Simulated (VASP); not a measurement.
**NaTiO2 under changes of volume**

One of the cells (9.961 Å³/atom); the others are scaled copies at fixed shape and fractional positions:

```
Ti Na O
1.0
     1.46049    0.84322    5.39235
    -1.46049    0.84322    5.39235
     0.00000   -1.68643    5.39235
Ti Na O
1 1 2
Direct
  0.50000 0.50000 0.50000
  0.00000 0.00000 0.00000
  0.23735 0.23735 0.23735
  0.76265 0.76265 0.76265
```

The cell comes from a database or a generator and needn't be the stable form of this composition.

```yaml
Program: VASP 6.6.1
Functional: LDA
Potentials_or_basis: VASP PAW LDA potentials, release 64 (Ti_sv, Na_pv, O)
Cutoff: 520 eV
k_mesh: 8 × 8 × 8
Occupations: fermi-dirac, width 0.05 eV
Spin: no spin polarisation
```

| volume (Å³/atom) | energy over the lowest point (meV/atom) | pressure (GPa) | largest force (eV/Å) |
| --- | --- | --- | --- |
| 9.563 | 11.18 | 8.7 | 0.453 |
| 9.762 | ? | ? | ? |
| 9.961 | 0.00 | 0.2 | 0.009 |
| 10.160 | 1.79 | -3.3 | 0.188 |
| 10.360 | 7.86 | -6.6 | 0.371 |

What does the run at 9.762 Å³/atom give?

Energy over the lowest point 2.95 meV/atom; pressure 4.3 GPa; largest force 0.222 eV/Å.

Worked out: A Birch-Murnaghan fit of order 2 (a polynomial in V^(-2/3)) to the other rows has its minimum at 9.98 Å³/atom with B0 = V·E''(V) = 189 GPa at fixed shape and positions, which overstates the stiffness. It gives 2.98 meV/atom at 9.762 Å³/atom, against the run's 2.95, and -dE/dV = 4.4 GPa, against 4.3.

Energies are extrapolated to zero smearing.

Caveats: an odd number of electrons without spin polarisation forces a metal; a magnetic or distorted state may lie lower.

Timing: 5 timed runs behind this (LDA equation of state; inputs of 4 atoms) needed 40 to 56 s of wall time each (median 44 s), on 2 MPI ranks of Intel Xeon Platinum 8559C (Emerald Rapids). Launch command: `mpirun -np 2 vasp_std > vasp.out`. The hosts were shared with other jobs.
